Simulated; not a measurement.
AlAs (P6_3mc) from a database structure, relaxed with r2SCAN in a PAW code. Space group P6_3mc (No. 186), hexagonal; conventional cell a = 4.006 Å, c = 6.586 Å, 22.89 Å³ an atom. Al has 4 As at 2.46–2.47 Å; As has 4 Al at 2.46–2.47 Å.

The axes x, y and z are those of this cell:
```
CELL_PARAMETERS angstrom
4.00630 0.00000 0.00000
-2.00315 3.46956 0.00000
0.00000 0.00000 6.58643
ATOMIC_POSITIONS crystal
Al 0.33333 0.66667 0.00082
Al 0.66667 0.33333 0.50082
As 0.33333 0.66667 0.37518
As 0.66667 0.33333 0.87518
```

Unstrained: PBE gives an indirect gap of 1.710 eV, from Γ to k = (0, -1/2, 0.372); the least direct gap is 1.781 eV at Γ. With r2SCAN the valence top lies at Γ and the conduction bottom at k = (0, -1/2, 0.372), 2.124 eV higher; the smallest vertical gap, at Γ, is 2.291 eV. A second conduction valley, at M, lies only 9 meV higher, so their order isn't settled. The HSE06 gap is indirect, 2.393 eV (Γ to k = (0, -1/2, 0.372)), below the direct gap of 2.529 eV at Γ. A second conduction valley, at M, lies only 14 meV higher, so their order isn't settled. Meshes: PBE 12×12×4, r2SCAN 12×12×4, HSE06 6×6×4. Strains are changes of length per length, and xy shears are angles. After each strain the atoms were relaxed again with r2SCAN within the symmetry that the strain leaves, so tilts or polar shifts that break it weren't tested; points keep the names that they have in the unstrained zone. The values are computed, spin-unpolarised, and not measurements.

Question: Estimate what uniaxial +5.75 % along z, other directions held does to the gap.

Answer: PBE: the gap goes from 1.710 to 1.230 eV (-0.480 eV); it turns from indirect (Γ → (0, -1/2, 0.372)) to direct (Γ). r2SCAN: the gap goes from 2.124 to 1.791 eV (-0.333 eV). HSE06: the gap goes from 2.393 to 2.033 eV (-0.360 eV). The r2SCAN energy rises by 34.6 meV an atom.

Question: Apply biaxial -3.68 % in x and y, z held. How far does the gap move, against the unstrained cell?

Answer: PBE: the gap goes from 1.710 to 1.501 eV (-0.209 eV). r2SCAN: the gap goes from 2.124 to 1.918 eV (-0.206 eV). HSE06: the gap goes from 2.393 to 2.182 eV (-0.211 eV). The r2SCAN energy rises by 39.7 meV an atom.

Question: Apply uniaxial -5.46 % along x, other directions held. How far does the gap move, against the unstrained cell?

Answer: PBE: the gap goes from 1.710 to 1.279 eV (-0.431 eV); the edges go from Γ → (0, -1/2, 0.372) to Γ → (-1/2, 0, 0.362). r2SCAN: the gap goes from 2.124 to 1.684 eV (-0.440 eV); the edges go from Γ → (0, -1/2, 0.372) to Γ → (-1/2, 0, 0.362). HSE06: the gap goes from 2.393 to 1.948 eV (-0.445 eV); the edges go from Γ → (0, -1/2, 0.372) to Γ → (-1/2, 0, 0.362). The r2SCAN energy rises by 32.2 meV an atom.

Question: Estimate what xy shear, engineering strain (angle) +0.44 % does to the gap.

Answer: PBE: the gap goes from 1.710 to 1.688 eV (-0.022 eV); the edges go from Γ → (0, -1/2, 0.372) to Γ → (-1/2, -1/2, 0.370); with PBE the top three valence levels at Γ, grouped 2+1 from the top over 132 meV, become 1+1+1 over 144 meV.

Spin-orbit coupling is left out.

Where an edge lies off the special points, it is a point of the mesh or the k point where a search put PBE's edge or least direct gap, reused for the other functionals, whose own edges may lie a little apart.

Coordinates of k points refer to the reciprocal vectors of the primitive cell of the runs.

The meshes of the hybrids are coarse, so their gaps aren't converged to the digits shown.

The splittings at Γ are without spin-orbit coupling, which regroups them where it is of like size or larger.

Wall time of the runs with 4 atoms in the input: PBE single point (5 runs), 5.7 to 21 s each; r2SCAN single point (4 runs), 14 to 26 s each; HSE06 single point (4 runs), 2.9 to 4.2 min each. They ran on 4 threads of Intel Xeon at 2.5 GHz (Skylake/Cascade Lake). Launch command: `dft run input.yaml --threads 4 --pin off --max-ram 4608MiB --backend cpu --events-out ev --progress --plain --runs-dir out`. The times give a sense of scale, and aren't a controlled comparison. The hosts were shared with other jobs. The program was a development build.
